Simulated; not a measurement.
# ScF3 (Pm-3m): a series of runs

Runs on ScF3. Level: BLYP. Tasks: single point, equation of state.

Program: an electronic-structure code. These are calculated values, not measurements. Logs are shortened: lines on timing, memory, paths and dates and some standing lists are left out, and cuts for length are marked.

## (1) The structure

It takes space group Pm-3m (No. 221, cubic). The conventional cell has a = 4.012 Å, b = 4.012 Å, c = 4.012 Å, α = 90.00°, β = 90.00°, γ = 90.00°. Around Sc (site symmetry m-3m) lie 6 F at 2.01 Å. F (site symmetry 4/mmm) is surrounded by 2 Sc at 2.01 Å.

## (2) Single point, BLYP, 15.18 Å³/atom (volume scaled by 0.94)

File input.yaml:

```yaml
crystal:
  lattice:
    - [3.9305402819, 0.0, 0.0]
    - [0.0, 3.9305402819, 0.0]
    - [0.0, 0.0, 3.9305402819]
  atoms:
    - { symbol: Sc, position: [0.0, 0.0, 0.0] }
    - { symbol: F, position: [0.0, 0.0, 0.5] }
    - { symbol: F, position: [0.0, 0.5, 0.0] }
    - { symbol: F, position: [0.5, 0.0, 0.0] }
hamiltonian:
  xc: blyp
  pseudopotentials: { kind: paw }
kpoints:
  mp_grid: { grid: [7, 7, 7] }
scf:
  occupations: { method: fermi_dirac, width: 0.05 }
output:
  forces: true
  stress: true
  eigenvalues: true
```

Potentials or basis: built-in PAW.

On the command line:

```
$ dft run input.yaml --threads 2 --pin off --max-ram 5120MiB --backend cpu --events-out ev --progress --plain --runs-dir out
```

What it wrote:

```text
Warning: RAYON_NUM_THREADS=2 ignored (pool sized by the plan → 2); use --threads N
Engine: dft, aarch64-unknown-linux-gnu
Pseudopotentials: kind: paw
Pseudopotential: Sc, paw, valence charge 11, recommended cutoff 420 eV (normal), Sc.paw
Pseudopotential: F, paw, valence charge 7, recommended cutoff 420 eV (normal), F.paw
Functional definition: BLYP
  parameter beta = 0.0042
  parameter a = 0.04918
  parameter b = 0.132
  parameter c = 0.2533
  parameter d = 0.349
  exchange = b88_x(beta = beta)
  correlation = lyp_c(a = a, b = b, c = c, d = d)
Crystal: 4 atoms, lattice volume = 60.723 Å³
Basis set: ecut = 420 eV, 1213 PW (Γ), exchange–correlation on 54×54×54 points (8 copies of the dense FFT grid, shifted against one another)
Bands: 20, of which v1, the nominal top of the filled ones, is band 16 counted from 1 (15 counted from 0)
Symmetry: 48 space group operations
Space group: Pm-3m (ITA 221), of the structure as read, at distance tolerance 3.9e-5 Å
k-points: 20 of 343
Non-local potential: Sc, projectors of the file, l = 0: 3, l = 1: 2, l = 2: 3, l = 3: 1
Non-local potential: F, projectors of the file, l = 0: 2, l = 1: 2, l = 2: 1
PAW form: soft (Blöchl's): semilocal exchange-correlation on the pseudo side does not see the compensation charge
PAW frozen core: Sc, regenerated for the run's functional, and the local potential with it (the file was generated under x = pbe(κ = 0.804, μ = 0.2195149727645171), c = pbe(β = 0.06672455060314922))
PAW frozen core: F, regenerated for the run's functional, and the local potential with it (the file was generated under x = pbe(κ = 0.804, μ = 0.2195149727645171), c = pbe(β = 0.06672455060314922))
PAW one-centre angular grid: Sc, 590 points (default); XC on 64 Gauss nodes
PAW one-centre angular grid: F, 110 points (default); XC on 64 Gauss nodes
Initial density: superposition of atomic densities (neutral atoms: chi_scale 0, normalization atom), corrected by the library's trained network
Initial wavefunctions: pseudopotential atomic-orbital guess
Functional: x = b88, c = lyp
SCF iter   1: F=—  HF=-4582.070204 eV  |F-HF|=—  |Δ(HF+E_count)|=         —  Δρ=1.06e-2  dr2=2.81e-2  ethr=1.77e-3  ⟨swp⟩=5.2  Hψ=1737  notcnv=0
preconditioner: auto → Resta (q_TF=auto, 2.452 Å⁻¹)  ε∞=3.2  [insulator: Δε(μ)=6.825 eV  Ē_g=17.768 eV  σ=0.050 eV  W_gap=1.00  n_scr=18 (ndim 8)  ℏωp=26.1 eV  f_vac=0.279  D(μ)=0.00/eV (n_scr^D=0)  ε∞_Penn≈3.2]
SCF iter   2: F=—  HF=-4582.062030 eV  |F-HF|=—  |Δ(HF+E_count)|=   8.17e-3  Δρ=2.26e-3  dr2=2.12e-3  ethr=8.79e-5  ⟨swp⟩=2.1  Hψ=864  notcnv=0
SCF iter   3: F=—  HF=-4582.061542 eV  |F-HF|=—  |Δ(HF+E_count)|=   4.88e-4  Δρ=1.04e-3  dr2=1.61e-4  ethr=6.63e-6  ⟨swp⟩=2.2  Hψ=677  notcnv=0
SCF iter   4: F=—  HF=-4582.061530 eV  |F-HF|=—  |Δ(HF+E_count)|=   1.15e-5  Δρ=1.47e-4  dr2=7.78e-6  ethr=5.04e-7  ⟨swp⟩=3.0  Hψ=814  notcnv=0
SCF iter   5: F=—  HF=-4582.062478 eV  |F-HF|=—  |Δ(HF+E_count)|=   9.48e-4  Δρ=5.17e-5  dr2=7.37e-7  ethr=2.43e-8  ⟨swp⟩=2.1  Hψ=707  notcnv=0
SCF iter   6: F=-4582.062479 eV  HF=-4582.062479 eV  |F-HF|=3.40e-8  |Δ(HF+E_count)|=   1.68e-7  Δρ=1.09e-5  dr2=4.49e-8  ethr=3.13e-10  ⟨swp⟩=5.0  Hψ=1762  notcnv=0
SCF 1 converged in 6 iterations: F = -4582.062479 eV  dr2 = 4.49e-8
SCF converged after 6 iterations
Free energy (F): -4582.062479 eV
Harris-Foulkes:  -4582.062479 eV  (|F-HF|=3.40e-8)
Internal energy: -4582.062479 eV  (E = F + TS)
E sigma→0 (E₀):  -4582.062479 eV
Fermi energy:    3.781297 eV
--- Per-component energies (eV) ---
  E_band       = -366.078137
  E_kinetic    = 885.722068
  E_local      = -3323.016244  (includes V_loc(G=0)·N_el)
  E_nonlocal   = 300.208484
  E_hartree    = 1259.407667
  E_xc         = -342.710939
  E_vxc        = -433.881589  (∫ρ·V_xc dr)
  E_paw        = -1573.944789  (= ΣΔE_a)
  E_vpaw       = -313.937379  (= ΣTr[D̂ρ^β])
  E_aug_tail   = 0.006183  (compensation charges beyond the density's cutoff)
  E_ewald      = -1787.761098
  E_core_change = 0.026189  (= ΣΔE_core)
  E_smearing   = -0.000000  (= −TS)
  E_closure    = 0.000000  (closes the sum)
  Σ components = -4582.062479   (vs F -4582.062479, Δ=0.00e0)
--- Forces (eV/Å), atoms counted from 1 ---
  atom   1  Sc    -0.00000000    -0.00000000    -0.00000000
  atom   2  F      0.00000000     0.00000000     0.00000000
  atom   3  F      0.00000000    -0.00000000     0.00000000
  atom   4  F      0.00000000    -0.00000000     0.00000000
  max |Σ_I F_I| component: 3.30e-29 eV/Å
--- Stress (GPa, compression-positive) ---
       13.175161      -0.000000       0.000000
        0.000000      13.175161       0.000000
        0.000000       0.000000      13.175161
  P = ⅓ Tr σ = 13.1752 GPa (131.752 kbar)
--- Band table (eV; the first three rows and the last of 20) ---
  k-point 0: bands = ["-44.9833", "-23.7558", "-23.7558", "-23.7558", "-19.6380", "-19.3678", "-19.3678", "-1.2782", "-1.2782", "-1.2782", "-0.2121", "-0.2121", "-0.2121", "-0.1040", "-0.1040", "-0.1040", "7.0981", "7.0981", "7.0981", "8.5236"]
  k-point 1: bands = ["-44.9820", "-23.8836", "-23.7546", "-23.7546", "-19.5837", "-19.3666", "-19.1964", "-1.4832", "-1.2550", "-1.2550", "-0.3656", "-0.2927", "-0.2927", "-0.2379", "-0.1260", "-0.1260", "7.1066", "7.2829", "7.2829", "8.7975"]
  k-point 2: bands = ["-44.9793", "-24.1374", "-23.7521", "-23.7521", "-19.5507", "-19.3638", "-18.7467", "-2.0854", "-1.1835", "-1.1835", "-0.7263", "-0.5263", "-0.5263", "-0.2960", "-0.1339", "-0.1339", "7.1258", "7.6962", "7.6962", "9.0315"]
  k-point 19: bands = ["-44.9645", "-24.3024", "-24.3013", "-24.3013", "-18.3825", "-18.3689", "-18.3689", "-2.6097", "-2.6097", "-2.5711", "-1.9724", "-1.9516", "-1.9516", "0.3702", "0.3702", "0.3884", "8.7692", "8.7805", "8.7805", "11.8290"]
```

Run time: 1 s. Hardware: 2 threads of Arm Neoverse V1, shared host; peak memory 0.31 GiB.

Results:

```
Free energy            : -4582.0625 eV
Pressure               : 13.2 GPa
Band gap on the k mesh : 6.71 eV, indirect (least direct gap 7.20 eV)
```

Caveat: odd divisions of the mesh miss points on the zone boundary, where band edges often lie, so the gap on the mesh can be too wide; the pressure holds a Pulay correction of +0.7 GPa for the finite cutoff; the PAW data sets come from PBE, with cores solved anew for the run's functional, which leaves a small shift of forces and pressure.

## (3) Single point, BLYP, 15.50 Å³/atom (volume scaled by 0.96)

input.yaml, as its differences from that of step 2:

```diff
@@ -2,5 +2,5 @@
   lattice:
-    - [3.9305402819, 0.0, 0.0]
-    - [0.0, 3.9305402819, 0.0]
-    - [0.0, 0.0, 3.9305402819]
+    - [3.9582210551, 0.0, 0.0]
+    - [0.0, 3.9582210551, 0.0]
+    - [0.0, 0.0, 3.9582210551]
   atoms:
```

Potentials or basis: built-in PAW.

On the command line:

```
$ dft run input.yaml --threads 2 --pin off --max-ram 5120MiB --backend cpu --events-out ev --progress --plain --runs-dir out
```

It took 1.1 s on 2 threads of Arm Neoverse V1, shared host; peak memory 0.3 GiB.

Results (log left out):

```yaml
Free_energy: -4582.1575 eV
Pressure: 10.3 GPa
Band_gap_on_the_k_mesh: 6.60 eV, indirect (least direct gap 7.09 eV)
```

Caveat: odd divisions of the mesh miss points on the zone boundary, where band edges often lie, so the gap on the mesh can be too wide; the pressure holds a Pulay correction of +0.7 GPa for the finite cutoff; the PAW data sets come from PBE, with cores solved anew for the run's functional, which leaves a small shift of forces and pressure.

## (4) Single point, BLYP, 15.83 Å³/atom (volume scaled by 0.98)

input.yaml, as its differences from that of step 3:

```diff
@@ -2,5 +2,5 @@
   lattice:
-    - [3.9582210551, 0.0, 0.0]
-    - [0.0, 3.9582210551, 0.0]
-    - [0.0, 0.0, 3.9582210551]
+    - [3.985519994, 0.0, 0.0]
+    - [0.0, 3.985519994, 0.0]
+    - [0.0, 0.0, 3.985519994]
   atoms:
```

On the command line:

```
$ dft run input.yaml --threads 2 --pin off --max-ram 5120MiB --backend cpu --events-out ev --progress --plain --runs-dir out
```

It took 1.1 s on 2 threads of Arm Neoverse V1, shared host; peak memory 0.31 GiB.

It converged, with:

| Property | Result |
| --- | --- |
| Free energy | -4582.2301 eV |
| Pressure | 7.8 GPa |
| Band gap on the k mesh | 6.49 eV, indirect (least direct gap 6.98 eV) |

Caveat: odd divisions of the mesh miss points on the zone boundary, where band edges often lie, so the gap on the mesh can be too wide; the pressure holds a Pulay correction of +0.7 GPa for the finite cutoff; the PAW data sets come from PBE, with cores solved anew for the run's functional, which leaves a small shift of forces and pressure.

## (5) Single point, BLYP, 16.15 Å³/atom

input.yaml, as its differences from that of step 4:

```diff
@@ -2,5 +2,5 @@
   lattice:
-    - [3.985519994, 0.0, 0.0]
-    - [0.0, 3.985519994, 0.0]
-    - [0.0, 0.0, 3.985519994]
+    - [4.01245, 0.0, 0.0]
+    - [0.0, 4.01245, 0.0]
+    - [0.0, 0.0, 4.01245]
   atoms:
```

On the command line:

```
$ dft run input.yaml --threads 2 --pin off --max-ram 5120MiB --backend cpu --events-out ev --progress --plain --runs-dir out
```

Run time: 1.1 s. Hardware: 2 threads of Arm Neoverse V1, shared host; peak memory 0.31 GiB.

The run converged. Its results:

```yaml
Free_energy: -4582.2832 eV
Pressure: 5.4 GPa
Band_gap_on_the_k_mesh: 6.38 eV, indirect (least direct gap 6.87 eV)
```

Caveat: odd divisions of the mesh miss points on the zone boundary, where band edges often lie, so the gap on the mesh can be too wide; the pressure holds a Pulay correction of +0.7 GPa for the finite cutoff; the PAW data sets come from PBE, with cores solved anew for the run's functional, which leaves a small shift of forces and pressure.

## (6) Single point, BLYP, 16.47 Å³/atom (volume scaled by 1.02)

input.yaml, as its differences from that of step 5:

```diff
@@ -2,5 +2,5 @@
   lattice:
-    - [4.01245, 0.0, 0.0]
-    - [0.0, 4.01245, 0.0]
-    - [0.0, 0.0, 4.01245]
+    - [4.039023291, 0.0, 0.0]
+    - [0.0, 4.039023291, 0.0]
+    - [0.0, 0.0, 4.039023291]
   atoms:
@@ -21 +21,5 @@
   eigenvalues: true
+  write_density: true
+  write_potential: true
+  elf: true
+  volumetric_format: npy
```

Potentials or basis: built-in PAW.

On the command line:

```
$ dft run input.yaml --threads 2 --pin off --max-ram 5120MiB --backend cpu --events-out ev --progress --plain --runs-dir out
```

Wall time 1.5 s (2 threads of Arm Neoverse V1, shared host); peak memory 0.32 GiB.

Results (log left out):

```
Free energy            : -4582.3186 eV
Pressure               : 3.3 GPa
Band gap on the k mesh : 6.27 eV, indirect (least direct gap 6.76 eV)
```

Caveat: odd divisions of the mesh miss points on the zone boundary, where band edges often lie, so the gap on the mesh can be too wide; the pressure holds a Pulay correction of +0.7 GPa for the finite cutoff; the PAW data sets come from PBE, with cores solved anew for the run's functional, which leaves a small shift of forces and pressure.

## (7) Single point, BLYP, 16.80 Å³/atom (volume scaled by 1.04)

input.yaml, as its differences from that of step 6:

```diff
@@ -2,5 +2,5 @@
   lattice:
-    - [4.039023291, 0.0, 0.0]
-    - [0.0, 4.039023291, 0.0]
-    - [0.0, 0.0, 4.039023291]
+    - [4.0652514499, 0.0, 0.0]
+    - [0.0, 4.0652514499, 0.0]
+    - [0.0, 0.0, 4.0652514499]
   atoms:
```

On the command line:

```
$ dft run input.yaml --threads 2 --pin off --max-ram 5120MiB --backend cpu --events-out ev --progress --plain --runs-dir out
```

Run time: 1.5 s. Hardware: 2 threads of Arm Neoverse V1, shared host; peak memory 0.32 GiB.

It converged, with:

```
Free energy            : -4582.3380 eV
Pressure               : 1.5 GPa
Band gap on the k mesh : 6.17 eV, indirect (least direct gap 6.65 eV)
```

Caveat: odd divisions of the mesh miss points on the zone boundary, where band edges often lie, so the gap on the mesh can be too wide; the pressure holds a Pulay correction of +0.7 GPa for the finite cutoff; the PAW data sets come from PBE, with cores solved anew for the run's functional, which leaves a small shift of forces and pressure.

## (8) Single point, BLYP, 17.12 Å³/atom (volume scaled by 1.06)

input.yaml, as its differences from that of step 7:

```diff
@@ -2,5 +2,5 @@
   lattice:
-    - [4.0652514499, 0.0, 0.0]
-    - [0.0, 4.0652514499, 0.0]
-    - [0.0, 0.0, 4.0652514499]
+    - [4.0911454693, 0.0, 0.0]
+    - [0.0, 4.0911454693, 0.0]
+    - [0.0, 0.0, 4.0911454693]
   atoms:
@@ -21,5 +21 @@
   eigenvalues: true
-  write_density: true
-  write_potential: true
-  elf: true
-  volumetric_format: npy
```

On the command line:

```
$ dft run input.yaml --threads 2 --pin off --max-ram 5120MiB --backend cpu --events-out ev --progress --plain --runs-dir out
```

Wall time 1.1 s (2 threads of Arm Neoverse V1, shared host); peak memory 0.32 GiB.

The run converged. Its results:

```
Free energy            : -4582.3423 eV
Pressure               : -0.2 GPa
Band gap on the k mesh : 6.06 eV, indirect (least direct gap 6.54 eV)
```

Caveat: odd divisions of the mesh miss points on the zone boundary, where band edges often lie, so the gap on the mesh can be too wide; the pressure holds a Pulay correction of +0.7 GPa for the finite cutoff; the PAW data sets come from PBE, with cores solved anew for the run's functional, which leaves a small shift of forces and pressure.

## (9) Equation of state, BLYP

Potentials or basis: built-in PAW.

No new run: the results of the series are fitted here.

Results:

```yaml
Equilibrium_volume: "17.07 Å³/atom (rough: see the caveat)"
Bulk_modulus: 88 GPa (rough)
```

Energy against volume, from the lowest point:
```tsv
volume (Å³/atom)	energy (meV/atom)
15.181	69.96
15.504	46.21
15.827	28.07
16.150	14.79
16.473	5.94
16.796	1.08
17.119	0.00
```

Caveat: the potentials were made for another functional, which shifts forces and pressure; the minimum lies near or beyond the end of the volumes run.
